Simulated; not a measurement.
LuAgTe₂, space group P3m1, a convergence test of the plane-wave cutoff

Program: an electronic-structure code, Python API.

Notebook, run cell by cell (the value of a cell's last expression is shown):

```python
import dft as az
```

```python
MESH = (6, 6, 3)
SMEARING = "fermi_dirac"
SIGMA = 0.15

xtal = (
    az.Lattice.of((4.387475, 0.0, 0.0), (-2.193737, 3.799665, 0.0), (0.0, 0.0, 7.397871))
    .atom("Lu", (0.0, 0.0, 0.588109))
    .atom("Ag", (1 / 3, 2 / 3, 0.0042))
    .atom("Te", (2 / 3, 1 / 3, 0.827162))
    .atom("Te", (1 / 3, 2 / 3, 0.372931))
)
```

```python
setup = (
    xtal.calculation()
    .kpoints(*MESH, center="gamma")
    .occupations(SMEARING, width=SIGMA)
    .functional(az.Functional.R2SCAN)
    .stress()
)
```

```python
rows = []
for value in [300, 350, 400, 450, 500, 550]:
    report = setup.basis(value).run(threads=1, pin="off").report
    rows.append((value, report["free_energy_ev"] / len(report["lattice"]["sites"]), report["n_iterations"], sum(report["stress_gpa"][i][i] for i in range(3)) / 3, report["n_pw"]))

print(" cutoff (eV)   F/atom (eV)    iterations       P (GPa)   plane waves")
for row in rows:
    print(f"{str(row[0]):>12s}  {row[1]:12.5f}  {row[2]:12d}  {row[3]:12.3f}  {row[4]:12d}")

# the last row is the reference
for row in rows[:-1]:
    shift = 1000 * (row[1] - rows[-1][1])
    print(f"{row[0]}: {shift:+.2f} meV/atom" + ("  (within 1 meV)" if abs(shift) < 1 else ""))
```

    DeckWarning: basis.ecutwfc = 300 eV is below the records' recommended 500 eV, and the density's cutoff is lower with it unless basis.ecutrho_ratio is high enough to keep the records' density cutoff: compare with a run at a higher cutoff
    DeckWarning: basis.ecutwfc = 350 eV is below the records' recommended 500 eV, and the density's cutoff is lower with it unless basis.ecutrho_ratio is high enough to keep the records' density cutoff: compare with a run at a higher cutoff
    DeckWarning: basis.ecutwfc = 400 eV is below the records' recommended 500 eV, and the density's cutoff is lower with it unless basis.ecutrho_ratio is high enough to keep the records' density cutoff: compare with a run at a higher cutoff
    DeckWarning: basis.ecutwfc = 450 eV is below the records' recommended 500 eV, and the density's cutoff is lower with it unless basis.ecutrho_ratio is high enough to keep the records' density cutoff: compare with a run at a higher cutoff
     cutoff (eV)   F/atom (eV)    iterations       P (GPa)   plane waves
             300   -9085.23261            11         0.294          1449
             350   -9085.30355            11         0.220          1859
             400   -9085.30740            10         0.219          2251
             450   -9085.30985            10         0.219          2647
             500   -9085.31129            11         0.219          3105
             550   -9085.31187            11         0.217          3635
    300: +79.26 meV/atom
    350: +8.32 meV/atom
    400: +4.47 meV/atom
    450: +2.02 meV/atom
    500: +0.58 meV/atom  (within 1 meV)

From 500 eV on it stays within 1 meV an atom of the value at 550 eV; the first row (300 eV) is off by 79.3 meV and the last but one by 0.58 meV. The energy falls steadily, as expected when plane waves are added. The pressure moves from 0.29 to 0.22 GPa (the program's stress holds a Pulay correction, so it settles early). The last run costs about 2.3 times the first.

Notes:
- Pressure is positive in compression.
- This cell is a computed structure, which may not be the phase found in nature.
- Warnings are shown shortened and without file and line.
- Shifts are counted from the last row, which is itself no proven limit.
- The whole script took 3.4 min on 1 thread of Intel(R) Xeon(R) Platinum 8259CL CPU @ 2.50GHz (Skylake/Cascade Lake), with other jobs on the host, peak memory 0.81 GiB.
